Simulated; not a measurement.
Set up this calculation, as the native input.

```
Task                : relaxation of cell and atoms
Functional          : PBE
Potentials or basis : built-in PAW
Cutoff              : 420 eV (not typed: the program's choice for these potentials)
k mesh              : 5 × 5 × 5
Occupations         : fermi-dirac, width 0.05 eV
Spin                : spin-orbit coupling, no magnetisation
```

Crystal: ThTe.

```xyz
2
Lattice="3.8380 0.0000 0.0000 0.0000 3.8380 0.0000 0.0000 0.0000 3.8380" Properties=species:S:1:pos:R:3 pbc="T T T"
Th    1.9190    1.9190    1.9190
Te    0.0000    0.0000    0.0000
```

The input as run:

input.yaml

```yaml
crystal:
  lattice:
    - [3.838, 0.0, 0.0]
    - [0.0, 3.838, 0.0]
    - [0.0, 0.0, 3.838]
  atoms:
    - { symbol: Th, position: [0.5, 0.5, 0.5] }
    - { symbol: Te, position: [0.0, 0.0, 0.0] }
hamiltonian:
  xc: pbe
  pseudopotentials: { kind: paw_fr }
magnetization:
  noncollinear: true
  spin_orbit: true
kpoints:
  mp_grid: { grid: [5, 5, 5] }
scf:
  occupations: { method: fermi_dirac, width: 0.05 }
output:
  forces: true
  stress: true
  eigenvalues: true
relax:
  f_tol: 0.01
  max_steps: 40
  cell: { stress_tol: 0.05 }
```

Potentials or basis: built-in PAW.

Run with:

```sh
$ dft run input.yaml --threads 2 --pin off --max-ram 5632MiB --backend cpu --events-out ev --progress --plain --runs-dir out
```

It gave:

```yaml
Relaxed_volume: 28.66 Å³/atom
Relaxed_cell: a = 3.856 Å, b = 3.856 Å, c = 3.856 Å, α = 90.00°, β = 90.00°, γ = 90.00°
Space_group_after_relaxing_to_0.05_Å: Pm-3m (No. 221)
Energy_gained_by_relaxing: 1.4 meV/atom
Ionic_steps: 3
Pressure_after_relaxing: 0.0 GPa
Band_gap_on_the_k_mesh: none (metal or under the smearing width)
```

Caveat: the plane-wave basis is chosen anew once the cell has moved, so the energies of steps on either side of that aren't comparable.

It took 13 s on 2 threads of Arm Neoverse V2, on a shared host, peak memory 0.51 GiB.
